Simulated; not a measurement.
# Co3W: how settings move the results

An exercise on one series of results from a longer session: the logs are not shown, and one member is left open.

Computed with an electronic-structure code (DFT PBEsol, scalar-relativistic, plane waves, PAW, unless a step's input says otherwise).

2 further runs of the same task are left out: 1 that didn't finish, 1 set aside as unsound or not needed. Runs told in other sessions of the task aren't counted.

## The system as given

The structure is cubic, space group Pm-3m (No. 221). Conventional cell: a = 3.567 Å, b = 3.567 Å, c = 3.567 Å, α = 90.00°, β = 90.00°, γ = 90.00°. Co (site symmetry 4/mmm) is surrounded by 8 Co at 2.52 Å and 4 W at 2.52 Å. W (site symmetry m-3m) is surrounded by 12 Co at 2.52 Å.

Structure file:

```
CELL_PARAMETERS angstrom
3.56687 0.00000 0.00000
0.00000 3.56687 0.00000
0.00000 0.00000 3.56687
ATOMIC_POSITIONS crystal
Co 0.50000 0.50000 0.00000
Co 0.50000 0.00000 0.50000
Co 0.00000 0.50000 0.50000
W 0.00000 0.00000 0.00000
```

The structure comes from the Materials Project (structure only); it is used as listed.

## The base run, which the others are set against

Input file input.yaml:

```yaml
crystal:
  lattice:
    - [3.5668730067, 0.0, 0.0]
    - [0.0, 3.5668730067, 0.0]
    - [0.0, 0.0, 3.5668730067]
  atoms:
    - { symbol: Co, position: [0.5, 0.5, 0.0], spin: -0.24 }
    - { symbol: Co, position: [0.5, 0.0, 0.5], spin: -0.24 }
    - { symbol: Co, position: [0.0, 0.5, 0.5], spin: -0.24 }
    - { symbol: W, position: [0.0, 0.0, 0.0] }
basis:
  ecutwfc: 420
kpoints:
  mp_grid: { grid: [12, 12, 12] }
hamiltonian:
  xc: pbesol
scf:
  occupations: { method: gaussian, width: 0.1 }
output:
  forces: true
  stress: true
  eigenvalues: true
  populations: true
  write_density: true
  write_potential: true
  elf: true
  volumetric_format: npy
magnetization:
  spin_polarized: true
```

Its results, from an earlier run: -6383.9798 eV/atom at zero smearing, pressure -4.07 GPa, largest force 0.000 eV/Å, no gap on the mesh, site moments Co -0.25 (×3), W +0.07 μB, in 12 SCF cycles and 34 s.

The first run:

Input file input.yaml:

```yaml
crystal:
  lattice:
    - [3.5668730067, 0.0, 0.0]
    - [0.0, 3.5668730067, 0.0]
    - [0.0, 0.0, 3.5668730067]
  atoms:
    - { symbol: Co, position: [0.5, 0.5, 0.0], spin: -0.27 }
    - { symbol: Co, position: [0.5, 0.0, 0.5], spin: -0.27 }
    - { symbol: Co, position: [0.0, 0.5, 0.5], spin: -0.27 }
    - { symbol: W, position: [0.0, 0.0, 0.0] }
basis:
  ecutwfc: 420
kpoints:
  mp_grid: { grid: [1, 1, 1] }
hamiltonian:
  xc: pbesol
scf:
  occupations: { method: gaussian, width: 0.1 }
output:
  forces: true
  stress: true
  eigenvalues: true
  populations: true
magnetization:
  spin_polarized: true
```

Launch:

```sh
$ dft run input.yaml --threads 1 --pin off --max-ram 2560MiB --backend cpu --events-out ev --progress --plain --runs-dir out
```

Steps of the session up to this table: K-point mesh: 1×1×1; K-point mesh set to 2×2×2; K-point mesh: 4×4×4; K-point mesh set to 6×6×6; K-point mesh set to 8×8×8; K-point mesh set to 10×10×10; K-point mesh set to 14×14×14; K-point mesh set to 16×16×16; K-point mesh set to 18×18×18.

One of the session's tables, all rows but one given; the rest of the session is left out.

It belongs to the step «The sweep of the k-point mesh side by side». 

| mesh | ΔE (meV/atom) | cell moment (μB) |
| --- | --- | --- |
| 1×1×1 | 1335 | -1.98 |
| 2×2×2 | 299 | -2.67 |
| 4×4×4 | 7.00 | -0.58 |
| 6×6×6 | 0.54 | -0.54 |
| 8×8×8 | ? | ? |
| 10×10×10 | 0.12 | -0.60 |
| 12×12×12 | -0.27 | -0.60 |
| 14×14×14 | -0.03 | -0.59 |
| 16×16×16 | 0.10 | -0.60 |
| 18×18×18 | 0.00 | -0.60 |

Estimate the missing values for 8×8×8.

As computed: ΔE (meV/atom): -0.61; cell moment (μB): -0.64. In the column «ΔE (meV/atom)» it is the lowest.

Caveats from the session: The error changes sign along the series, since a k mesh isn't variational, and a metal needs dense meshes to resolve its Fermi surface. Warnings in the runs' records: stability check not made.

Timing: 10 of the runs behind this (PBEsol single point; inputs of 4 atoms) took 3.3 to 86 s of wall time each (median 23 s), on one thread of Arm Neoverse V1 or Intel Xeon Platinum 8259CL (Skylake/Cascade Lake). The hosts were shared with other jobs. The program was a development build.
